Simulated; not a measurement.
**CoSi2: the effect of fixed moment**

CoSi2:

```
Co Si
1.0
     0.00000    2.67800    2.67800
     2.67800    0.00000    2.67800
     2.67800    2.67800    0.00000
Co Si
1 2
Direct
  0.00000 0.00000 0.00000
  0.75000 0.75000 0.75000
  0.25000 0.25000 0.25000
```

Alike in all runs:

```yaml
Program: an electronic-structure code
Task: single point
Functional: PBEsol
Potentials_or_basis: built-in PAW
Cutoff: "420 eV (not typed: the program's choice for these potentials)"
k_mesh: 7 × 7 × 7
Occupations: fermi-dirac, width 0.05 eV
```

| fixed moment | spin | starting moments | energy over the lowest run (meV/atom) | pressure (GPa) |
| --- | --- | --- | --- | --- |
| 0 | collinear spin, program default start | - | 0.0 | -4.5 |
| 0.5 | collinear spin, ferromagnetic start | [0.5, 0.0, 0.0] μB | 38.9 | -3.7 |
| 1 | collinear spin, ferromagnetic start | [1.0, 0.0, 0.0] μB | 156.3 | -0.1 |
| 1.5 | collinear spin, ferromagnetic start | [1.5, 0.0, 0.0] μB | 338.8 | 5.1 |
| 2 | collinear spin, ferromagnetic start | [2.0, 0.0, 0.0] μB | 541.2 | 9.6 |
| 2.5 | collinear spin, ferromagnetic start | [2.5, 0.0, 0.0] μB | 777.3 | 15.0 |
| 3 | collinear spin, ferromagnetic start | [3.0, 0.0, 0.0] μB | ? | ? |
| 4 | collinear spin, ferromagnetic start | [4.0, 0.0, 0.0] μB | 1757.6 | 31.1 |

Question: What does the run with fixed moment 3 give?

Answer: Energy over the lowest run 1050.9 meV/atom; pressure 20.4 GPa.

Worked out: A parabola through the other rows of the energy over the lowest run, of slope 615 meV/atom per unit of fixed moment there, gives 1061.0 meV/atom, against the run's 1050.9. A parabola through the other rows of the pressure, of slope 11.1 GPa per unit of fixed moment there, gives 19.5 GPa, against the run's 20.4.

Caveats: the total moment is fixed, so each spin has its own Fermi level; the PAW data sets come from PBE, with cores solved anew for the run's functional, which leaves a small shift of forces and pressure; the thresholds are loose for stress; the pressure on the cell as given is tens of GPa (some runs).

Cost: 8 timed runs behind this (PBEsol single point; inputs of 3 atoms) needed 0.87 to 1.9 s of wall time each (median 1.7 s), on 2 threads of AMD EPYC 7R13 (Zen 3). Launch command: `dft run input.yaml --threads 2 --pin off --max-ram 5632MiB --backend cpu --events-out ev --progress --plain --runs-dir out`. The hosts were shared with other jobs. The program was a development build.
